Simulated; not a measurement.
A run of the program:

input

```
crystal:
  lattice:
    - [3.067, 0.0, 0.0]
    - [0.0, 3.067, 0.0]
    - [0.0, 0.0, 3.067]
  atoms:
    - { symbol: Ru, position: [0.0, 0.0, 0.0] }
    - { symbol: Ti, position: [0.5, 0.5, 0.5] }
hamiltonian:
  xc: r2scan50
  pseudopotentials: { kind: paw }
kpoints:
  mp_grid: { grid: [5, 5, 5] }
scf:
  occupations: { method: fermi_dirac, width: 0.05 }
output:
  forces: true
  stress: true
  eigenvalues: true
```

Hardware: 1 × NVIDIA H100 80GB HBM3 with 2 threads of AMD EPYC 7R13 Processor (Zen 3), on a shared host.

Q: Estimate the wall time of this run.

A: Wall time 22 s on 1 × NVIDIA H100 80GB HBM3 with 2 threads of AMD EPYC 7R13 Processor (Zen 3) (shared host), peak memory 2 GiB. Counts: scf iterations 47, plane waves 739, k points 10, bands 18.
